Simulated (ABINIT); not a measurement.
The system is MnNi3.

```
Ni Mn
1.0
     3.59300    0.00000    0.00000
     0.00000    3.59300    0.00000
     0.00000    0.00000    3.59300
Ni Mn
3 1
Direct
  0.50000 0.50000 0.00000
  0.50000 0.00000 0.50000
  0.00000 0.50000 0.50000
  0.00000 0.00000 0.00000
```

Base run:

- Program: ABINIT 10.8.3 (patched build)
- Functional: PBEsol
- Potentials or basis: PseudoDojo NC SR PBEsol v0.4.1 standard
- Cutoff: 1333 eV
- k mesh: 5 × 5 × 5
- Occupations: fermi-dirac, width 0.05 eV
- Spin: collinear spin, ferromagnetic start
- Starting moments: [1.0, 1.0, 1.0, 4.0] μB

Its results: band gap on the k mesh none (metal or under the smearing width); pressure -11.9 GPa; net moment 5.11 μB per cell; site moments Ni +0.64; Mn +3.17 μB.

Problem. The run is repeated on the same cell with these changes: potentials or basis from PseudoDojo NC SR PBEsol v0.4.1 standard to PseudoDojo NC SR PBEsol v0.4 stringent; cutoff from 1333 eV to 1769 eV. What comes out?

Solution. Band gap on the k mesh none (metal or under the smearing width); pressure -12.4 GPa; net moment 5.03 μB per cell; site moments Ni +0.64; Mn +3.09 μB.

Caveats: small starting moments can end in a higher magnetic state in this program.

Run times: of two timed runs behind this (PBEsol single point; inputs of 4 atoms), the shorter took 5.5 min of wall time and the longer 10 min, on one thread of AMD EPYC 7R43 (Zen 3). Launch command: `abinit run.abi > log 2>&1`. The hosts were shared with other jobs, which can slow a run.
